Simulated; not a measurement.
# V: predicting SCF behaviour

We look at V: an experimental structure (space group Im-3m), with 1 atom per cell. Source: COD entry 4502442, which need not be the ambient phase.

```
V
1.0
    -1.51605    1.51605    1.51605
     1.51605   -1.51605    1.51605
     1.51605    1.51605   -1.51605
V
1
Direct
  0.00000 0.00000 0.00000
```

Site labels below count the atoms in this order, from 1.

These are results of a development build ahead of 0.2.0, DFT, PBE, PAW, plane waves, scalar-relativistic, not measurements.

```yaml
plane_wave_cutoff: 420 eV
k_point_mesh: 11×11×11 (Γ-centred)
occupations: Gaussian smearing, 0.1 eV
valence_electrons: 13
spin: collinear, starting moments V1 2.00 μB
```

Moments by site are taken inside atomic spheres; the rest lies between them.

The starting density is a sum of atomic densities. β is the mixing step of the charge; the magnetisation has a step of its own, which the program sets unless it is named.

With one magnetic atom in the cell its copies can only be parallel; orders in a larger cell may lie lower. Only one magnetic start was run, with no search, so the state need not be the lowest.

Default run: converged in 17 iterations, non-magnetic, no gap on the k-mesh. The search for lower states is off, and runs that name a mixer don't switch to direct minimisation.

Problem. What happens with linear mixing, β 0.05, no preconditioner (limit 70 iterations)?

Solution. Not converged after 70 iterations. The residual is still falling at the end, but too slowly: by 3.6 decades in 70 iterations (from 1.6e+00 to 4.1e-04 eV); the run has run out of iterations.

Problem. What happens with density-residual threshold 1e-4 eV?

Solution. Converged in 17 iterations: the same free energy, the program's other tests kept it going past the loose threshold.

Problem. Change to Anderson, β 0.5, backtracking line search (limit 70 iterations). Does it converge, and to what?

Solution. Converged in 21 iterations: the same free energy.

Problem. Rank these settings by the iterations they needed, fewest first.
A. Anderson, β 0.5, backtracking line search
B. Anderson, β 0.8, history 2, no preconditioner
C. default SCF settings
D. Broyden, β 0.3, history 16, no preconditioner

Solution. C (17), A (21), D (28), B (45).

Time and hardware: 6 timed runs behind this (1 unconverged or failed) lasted 1.4 to 3 s of wall time each (median 1.7 s), on 2 threads of Arm Neoverse V2. Launch command: `dft run input.yaml --threads 2 --pin off --max-ram 5120MiB --backend cpu --events-out ev --progress --plain --runs-dir out`. The hosts were shared with other jobs, which can slow a run.
